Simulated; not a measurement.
# SrAsPt (P6_3/mmc): a series of runs, part 2 of 2

Earlier steps stand in the parts before.

## Step 4: Relaxation of cell and atoms, r2SCAN, target pressure 5 GPa, at which the enthalpy is minimised

Contents of input.yaml:

```yaml
crystal:
  lattice:
    - [4.2575144089, 0.0, 0.0]
    - [-2.1287572044, 3.687115635, 0.0]
    - [0.0, 0.0, 9.06349631]
  atoms:
    - { symbol: Pt, position: [0.6666666667, 0.3333333333, 0.75] }
    - { symbol: Pt, position: [0.3333333333, 0.6666666667, 0.25] }
    - { symbol: Sr, position: [0.0, 0.0, 0.0] }
    - { symbol: Sr, position: [0.0, 0.0, 0.5] }
    - { symbol: As, position: [0.6666666667, 0.3333333333, 0.25] }
    - { symbol: As, position: [0.3333333333, 0.6666666667, 0.75] }
hamiltonian:
  xc: r2scan
  pseudopotentials: { kind: paw }
kpoints:
  mp_grid: { grid: [7, 7, 3] }
scf:
  occupations: { method: fermi_dirac, width: 0.05 }
output:
  forces: true
  stress: true
  eigenvalues: true
relax:
  f_tol: 0.01
  max_steps: 40
  cell: { stress_tol: 0.05, p_target: 5.0 }
```

Potentials or basis: built-in PAW.

Started as:

```bash
$ dft run input.yaml --threads 2 --pin off --max-ram 5632MiB --backend cpu --events-out ev --progress --plain --runs-dir out
```

What it wrote:

```text
Warning: RAYON_NUM_THREADS=2 ignored (pool sized by the plan → 2); use --threads N
Engine: dft, aarch64-unknown-linux-gnu
Pseudopotentials: kind: paw
Pseudopotential: Pt, paw, valence charge 18, recommended cutoff 500 eV (meta_gga), Pt.paw
Pseudopotential: Sr, paw, valence charge 10, recommended cutoff 500 eV (meta_gga), Sr.paw
Pseudopotential: As, paw, valence charge 15, recommended cutoff 500 eV (meta_gga), As.paw
Functional definition: r2SCAN
  parameter k0 = 0.174
  parameter k1 = 0.065
  parameter a1 = 4.9479
  exchange = r2scan_x(k0 = k0, k1 = k1, a1 = a1)
  correlation = r2scan_c
Crystal: 6 atoms, lattice volume = 142.278 Å³
Basis set: ecut = 500 eV, 3663 PW (Γ), exchange–correlation on 128×128×288 points (64 copies of the dense FFT grid, shifted against one another)
Bands: 52, of which v1, the nominal top of the filled ones, is band 43 counted from 1 (42 counted from 0)
Symmetry: 24 space group operations
Space group: P63/mmc (ITA 194), of the structure as read, at distance tolerance 5.2e-5 Å
k-points: 16 of 147
Non-local potential: Pt, projectors of the file, l = 0: 3, l = 1: 2, l = 2: 2, l = 3: 1
Non-local potential: Sr, projectors of the file, l = 0: 3, l = 1: 2, l = 2: 2
Non-local potential: As, projectors of the file, l = 0: 2, l = 1: 2, l = 2: 3, l = 3: 1
PAW form: soft (Blöchl's): semilocal exchange-correlation on the pseudo side does not see the compensation charge
[... 95 lines left out ...]
  E_ewald      = -8807.024239
  E_core_change = -3.669877  (= ΣΔE_core)
  E_smearing   = -0.029486  (= −TS)
  E_closure    = 0.000000  (closes the sum)
  Σ components = -41919.773794   (vs F -41919.773794, Δ=0.00e0)
--- Forces (eV/Å), atoms counted from 1 ---
  atom   1  Pt     0.00000000    -0.00000000     0.00000000
  atom   2  Pt    -0.00000000     0.00000000     0.00000000
  atom   3  Sr     0.00000000    -0.00000000     0.00000000
  atom   4  Sr     0.00000000    -0.00000000     0.00000000
  atom   5  As     0.00000000    -0.00000000     0.00000000
  atom   6  As    -0.00000000     0.00000000     0.00000000
  max |Σ_I F_I| component: 3.70e-17 eV/Å
--- Stress (GPa, compression-positive) ---
        5.000470      -0.000000       0.000000
       -0.000000       5.000470       0.000000
        0.000000       0.000000       4.964638
  P = ⅓ Tr σ = 4.9885 GPa (49.885 kbar)
--- Band table (eV; the first three rows and the last of 16) ---
  k-point 0: bands = ["-87.5307", "-87.5307", "-41.3098", "-41.3098", "-41.3098", "-41.3098", "-40.9689", "-40.9687", "-23.4776", "-23.4776", "-23.4776", "-23.4776", "-23.4206", "-23.4206", "-23.4205", "-23.4205", "-23.4132", "-23.4107", "-23.3780", "-23.3741", "-5.0825", "-4.8231", "-4.7712", "-4.7712", "-4.7579", "-4.7579", "0.1211", "0.7099", "7.0578", "7.0578", "7.2545", "7.2545", "8.5545", "9.1117", "9.4728", "9.4728", "9.8039", "9.8039", "10.1260", "11.0211", "14.0489", "14.1098", "14.1098", "14.5232", "15.2923", "15.2923", "15.7046", "16.8967", "16.8967", "17.0604", "17.0604", "17.2278"]
  k-point 1: bands = ["-87.5307", "-87.5307", "-41.3098", "-41.3098", "-41.3098", "-41.3098", "-40.9688", "-40.9687", "-23.4776", "-23.4776", "-23.4776", "-23.4776", "-23.4206", "-23.4206", "-23.4205", "-23.4205", "-23.4125", "-23.4113", "-23.3771", "-23.3751", "-5.0212", "-4.8917", "-4.7679", "-4.7679", "-4.7612", "-4.7612", "0.2666", "0.5604", "7.1057", "7.1057", "7.2041", "7.2041", "8.6921", "8.9698", "9.5477", "9.5477", "9.7124", "9.7124", "10.3486", "10.7938", "14.2023", "14.3649", "14.3649", "14.4045", "14.9278", "14.9278", "15.9661", "16.7689", "17.2335", "17.2335", "17.3301", "17.3301"]
  k-point 2: bands = ["-87.5307", "-87.5307", "-41.3104", "-41.3104", "-41.3099", "-41.3099", "-40.9688", "-40.9687", "-23.4793", "-23.4787", "-23.4780", "-23.4780", "-23.4251", "-23.4206", "-23.4206", "-23.4205", "-23.4122", "-23.4103", "-23.3751", "-23.3672", "-5.0511", "-4.8272", "-4.8175", "-4.7985", "-4.7803", "-4.7678", "0.3221", "0.7730", "7.0406", "7.0877", "7.2393", "7.4273", "8.4441", "9.2260", "9.2294", "9.4870", "9.7674", "10.0768", "10.1672", "11.3118", "12.4585", "13.0671", "13.7372", "14.1957", "15.0303", "15.9944", "16.0794", "16.2540", "17.1359", "17.3616", "17.9502", "17.9807"]
  k-point 15: bands = ["-87.5306", "-87.5306", "-41.3122", "-41.3122", "-41.3109", "-41.3108", "-40.9686", "-40.9686", "-23.4851", "-23.4833", "-23.4818", "-23.4816", "-23.4352", "-23.4261", "-23.4203", "-23.4203", "-23.4083", "-23.4083", "-23.3551", "-23.3460", "-4.9707", "-4.9438", "-4.8993", "-4.8835", "-4.8786", "-4.8185", "1.2793", "1.3129", "6.8633", "6.9127", "8.3079", "8.3200", "8.7950", "8.8483", "9.0851", "9.3011", "9.6294", "9.6377", "9.8290", "9.8352", "10.6467", "10.7189", "12.5350", "12.7607", "14.2224", "14.6649", "17.1629", "17.5506", "18.0127", "18.3379", "18.7086", "18.8492"]
--- Relaxed structure (4 steps of the walk, 4 accepted, 1 SCFs on fresh bases) ---
  F+E_penalty+E_count = -41919.77379404 eV   max|allowed force component| = 1.234e-16 eV/Å   (the final SCF, on the basis selected at the relaxed cell)
  cell:  # Å, volume = 133.9450 Å³
    - [4.209440337995188, -2.8541704351450974e-11, 0.0]
    - [-2.1047201689728765, 3.6454822684330574, 0.0]
    - [0.0, 0.0, 8.72865162930551]
  atoms:
    - { symbol: Pt, position: [0.6666666666666667, 0.3333333333333333, 0.75] }
    - { symbol: Pt, position: [0.33333333333333337, 0.6666666666666666, 0.25] }
    - { symbol: Sr, position: [-8.54393618056873e-35, -3.155807384219844e-35, 0.0] }
    - { symbol: Sr, position: [-4.2168737685927115e-35, 4.461658715493568e-35, 0.5] }
    - { symbol: As, position: [0.6666666666666667, 0.3333333333333333, 0.25] }
    - { symbol: As, position: [0.33333333333333337, 0.6666666666666666, 0.75] }
```

It took 46 s on 2 threads of Arm Neoverse V2, shared host; peak memory 0.79 GiB.

Results:

* Free energy: -41919.7738 eV
* Relaxed volume: 22.32 Å³/atom
* Relaxed cell: a = 4.209 Å, b = 4.209 Å, c = 8.729 Å, α = 90.00°, β = 90.00°, γ = 120.00°
* Space group after relaxing (to 0.05 Å): P6_3/mmc (No. 194)
* Energy change on relaxing (the enthalpy is what falls): +20.3 meV/atom
* Ionic steps: 5
* Pressure after relaxing: 5.0 GPa
* Band gap on the k mesh: none (metal or under the smearing width)

Step by step:
| step | energy change (eV) | largest force (eV/Å) | volume (Å³) |
| --- | --- | --- | --- |
| 1 | 0.0000 | 0.0000 | 142.28 |
| 2 | 0.2603 | 0.0000 | 130.42 |
| 3 | 0.1100 | 0.0000 | 134.29 |
| 4 | 0.1203 | 0.0000 | 133.94 |
| 5 | 0.1217 | 0.0000 | 133.94 |

Final structure:
```
CELL_PARAMETERS angstrom
4.20944 0.00000 0.00000
-2.10472 3.64548 0.00000
0.00000 0.00000 8.72865
ATOMIC_POSITIONS crystal
Pt 0.66667 0.33333 0.75000
Pt 0.33333 0.66667 0.25000
Sr 0.00000 0.00000 0.00000
Sr 0.00000 0.00000 0.50000
As 0.66667 0.33333 0.25000
As 0.33333 0.66667 0.75000
```

Caveat: the plane-wave basis is chosen anew once the cell has moved, so the energies of steps on either side of that aren't comparable; the PAW data sets come from PBE, with cores solved anew for the run's functional, which leaves a small shift of forces and pressure.

## Step 5: Overview

| cell | target pressure (GPa) | gap on the mesh (eV) | pressure (GPa) |
| --- | --- | --- | --- |
| relaxed | 0 | none | 0.0 |
| relaxed to 2 GPa | 2 | none | 2.0 |
| relaxed to 5 GPa | 5 | none | 5.0 |

Alike in all rows: task relaxation of cell and atoms; level r2SCAN; potentials or basis built-in PAW; no spin polarisation; k mesh 7 × 7 × 3; cutoff (eV) 500; smearing fermi-dirac 0.05 eV.

Caveats: the plane-wave basis is chosen anew once the cell has moved, so the energies of steps on either side of that aren't comparable; the PAW data sets come from PBE, with cores solved anew for the run's functional, which leaves a small shift of forces and pressure.

Total energies depend on the potentials used, so only differences within one code and one set of settings carry meaning.
